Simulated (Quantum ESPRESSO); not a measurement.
PrBi: equation of state with PBE

The system is PrBi.

```
Bi Pr
1.0
     4.01042    0.00000    0.00000
     0.00000    4.01042    0.00000
     0.00000    0.00000    4.01042
Bi Pr
1 1
Direct
  0.00000 0.00000 0.00000
  0.50000 0.50000 0.50000
```

Measurements of this composition are mostly on another form, of space group No. 225.

- Program: Quantum ESPRESSO 7.5
- Task: equation of state
- Functional: PBE
- Potentials or basis: SSSP 1.3 efficiency PBE
- Cutoff: 748 eV
- Density cutoff: 5987 eV
- k mesh: 7 × 7 × 7
- Occupations: fermi-dirac, width 0.05 eV
- Spin: collinear spin, ferromagnetic start
- Starting moments: [0.0, 2.0] μB
- Mixing beta: 0.3
- Most SCF iterations: 120
- SCF threshold: 4e-10 Ry

```json
{
  "Equilibrium volume": "31.40 Å³/atom",
  "Bulk modulus": "43 GPa",
  "Pressure derivative of the bulk modulus": "4.5"
}
```

Energy against volume, from the lowest point:
```csv
volume (Å³/atom),energy (meV/atom)
30.316,5.23
30.961,0.67
31.606,0.00
32.251,2.79
32.896,8.69
33.541,17.35
34.186,28.50
```

All runs of the series together: 8.2 min on 1 thread of AMD EPYC 9R45 96-Core Processor (Zen 5), with other jobs on the host.

Caveat: the magnetic or orbital state may not be the lowest; without U or exact exchange the f levels are misplaced, which can close gaps and shift moments and volumes. The state reached can hang on the start; a lower one may exist.
